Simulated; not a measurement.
# AlGaN2: pressure coefficient of the gap from its deformation potential

Computed with DFT r2SCAN, scalar-relativistic, plane waves, PAW. Cutoff 500 eV, mesh 12×12×6 in the first runs.

The relaxed cell is P3m1 with a = 3.143 Å, c = 5.093 Å. An equation of state gives B0 = 204.1 GPa at V0 = 10.896 Å³/atom, and gaps on the k mesh of 3.628 eV at 10.568 Å³/atom, 3.395 eV at 10.895 Å³/atom, 3.170 eV at 11.222 Å³/atom.

**Question.** Predict dE_g/dP at zero pressure, and compare with cells relaxed under pressure.

**Answer.** A parabola in ln V through the three points has the slope a = dE_g/d ln V = -7.64 eV at V0. Since dP = −B d ln V, dE_g/dP = −a/B = 37.4 meV/GPa. Separate runs under pressure gave gaps (over the zone) of 3.280 eV at -2.98 GPa, 3.395 eV at 0.00 GPa, 3.505 eV at 3.03 GPa, a slope of 37.4 meV/GPa at zero. The two routes agree within 0.1 meV/GPa. Compression widens this gap. Pressure coefficients of semilocal functionals are as a rule better than their gaps.

The negative deformation potential fits the usual band-edge character of wurtzite nitrides. The conduction-band minimum is an antibonding mix of cation s and N s states, which shorter bonds push up strongly, while the N 2p valence top moves less. The gap is nearly linear in ln V, yet it rises slightly less per GPa under compression than it falls under tension. This suggests that the sublinearity comes mainly from the crystal stiffening under pressure, not from a change in the edge states.

The agreement between the two routes shows that the elastic and electronic results are consistent, but since both rest on the same functional, it is no independent test of the coefficient's accuracy. The absolute gap of 3.395 eV is clearly too small: it lies near the measured gap of pure GaN, whereas replacing half the Ga with Al should raise it well above that. The likely cause is the derivative discontinuity missing from the Kohn-Sham gap. The data do not separate pure volume change from the accompanying changes in axial ratio and internal coordinates.

Time and hardware: 20 of the runs behind this (inputs of 4 atoms) took 19 to 77 s of wall time each (median 24 s), on one thread of various Arm Neoverse and Intel Xeon processors. For example: r2SCAN fixed-volume relaxation (7 runs), 19 to 31 s each; r2SCAN cell relaxation, 38 s. Launch command: `dft run input.yaml --threads 1 --pin off --max-ram 2560MiB --backend cpu --events-out ev --progress --plain --runs-dir out`. This isn't a like-for-like benchmark. The hosts were shared with other jobs. The program was a development build.
